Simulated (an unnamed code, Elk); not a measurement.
**PtRh: Kohn–Sham core eigenvalues**

```
Rh Pt
1.0
     1.37026    0.79112    4.47624
    -1.37026    0.79112    4.47624
     0.00000   -1.58224    4.47624
Rh Pt
1 1
Direct
  0.50000 0.50000 0.50000
  0.00000 0.00000 0.00000
```

Atoms are numbered in the order listed.

Structure from Materials Project entry mp-1219734 (possibly hypothetical), not relaxed further.

Spin polarisation is left out, and whether a magnetic state lies lower isn't shown here.

Theory: DFT, PBE, all-electron APW+lo, Dirac cores, scalar-relativistic bands in Elk 11.2.3 with local patches.

Sampling and basis: a Γ-centred 12×12×12 k mesh, Fermi–Dirac smearing of 0.0272 eV, R·Kmax = 8 on the mean sphere radius, lmax = 10, no spin polarisation; the unnamed code's LAPW agrees with Elk's plain run of this crystal in finding no gap (where the two part, Elk's levels and gaps are left out).

Levels are Kohn–Sham eigenvalues in eV below the Fermi level. Cores are solved by the Dirac equation on point nuclei, without Breit or QED terms; the bands are scalar-relativistic. These are initial-state values: measured binding energies are usually larger (except deep s levels of the heaviest atoms), while splittings and shifts carry over better.

Rh1 (sphere radius 2.21 bohr, 42.82 e inside): 1s 23023.1, 2s 3334.0, 2p1/2 3086.6, 2p3/2 2941.9, 3s 592.80, 3p1/2 495.95, 3p3/2 471.07, 3d3/2 299.68, 3d5/2 294.77
Pt2 (sphere radius 2.38 bohr, 76.09 e inside): 1s 78313.3, 2s 13745.0, 2p1/2 13171.7, 2p3/2 11442.4, 3s 3226.5, 3p1/2 2969.6, 3p3/2 2589.5, 3d3/2 2162.7, 3d5/2 2080.7, 4s 691.31, 4p1/2 582.38, 4p3/2 491.84, 4d3/2 313.68, 4d5/2 296.84, 5s 98.79

Task: What are the spin–orbit splittings of the core shells of Pt2?

Result: 2p 1729.3 eV, 3p 380.1 eV, 3d 82.0 eV, 4p 90.5 eV, 4d 16.8 eV.

Shifts from these values (positive: deeper below the Fermi level) under changes of the run:

| change | Rh1 1s (eV) | Rh1 3d5/2 (eV) | Pt2 1s (eV) | Pt2 5s (eV) |
| --- | --- | --- | --- | --- |
| functional AM05 | -27.83 | +0.12 | -59.46 | +0.08 |
| volume scaled by 1.03 | -0.04 | -0.05 | -0.08 | -0.11 |
| functional revPBE | +1.02 | -0.03 | +1.88 | -0.02 |

Wall times with 2 atoms in the input: unnamed code, 3.1 min, on one thread of Arm Neoverse N1 or Arm Neoverse V1 (where recorded). Some hosts were shared with other jobs. The unnamed code was a development build.
